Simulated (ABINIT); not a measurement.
Input of an ABINIT 10.8.3 (patched build) run:

File run.abi:

```
# Pseudopotentials
pp_dirpath "./"
pseudos "Ni.GGA_PBE-JTH.xml, O.GGA_PBE-JTH.xml"

# Structure
acell 5.2889312074 5.2889312075 8.7272711388
rprim
     1.0000000000     0.0000000000     0.0000000000
    -0.5000000000     0.8660254038     0.0000000000
     0.0000000000     0.0000000000     1.0000000000
ntypat 2
znucl 28 8
natom 3
typat 1 2 2
xcart
     0.0000000000     0.0000000000     4.3636355694
    -0.0000000003     3.0535658566     2.5654773512
     2.6444656040     1.5267829280     6.1617937875

# Plane-wave basis
ecut 41.0
pawecutdg 63.0
pawxcdev 0

# k points
kptopt 1
ngkpt 7 7 4
nshiftk 1
shiftk 0.0 0.0 0.0

# Exchange and correlation
ixc -116133

# Bands and occupations
nband 20
occopt 3
tsmear 0.00183747

# Spin
nsppol 2
spinat
     0.0000000000     0.0000000000     1.0000000000
     0.0000000000     0.0000000000     0.0000000000
     0.0000000000     0.0000000000     0.0000000000

# DFT+U
usepawu 1
lpawu 2 -1
upawu 2.0 0.0 eV
jpawu 0.0 0.0 eV

# SCF cycle
nstep 100
tolvrs 1.0e-9

# Output
iomode 3
prtwf 0
prtden 0
prteig 0
prtebands 0
enunit 2
```

Potentials or basis: JTH PAW PBE v2.0.

The run is started by

```bash
$ abinit run.abi > log 2>&1
```

Question: What does it give for the pressure?

Answer: -4.2 GPa.

Question: Predict the net moment.

Answer: 0.00 μB per cell.

Question: Predict the largest force.

Answer: 0.402 eV/Å.

Stress tensor (GPa, compression positive):
```
-4.54  0.00  0.00
 0.00 -4.54  0.00
 0.00  0.00 -3.47
```

Caveat: the PAW data sets were made with another functional, which shifts forces and pressure a little. The state reached can hang on the start; a lower one may exist.

Time and hardware: the PBEsol+U single point behind this (3 atoms in its input) needed 3 min of wall time on one thread of AMD EPYC 7R43 (Zen 3). The host was shared, so the time is rough.
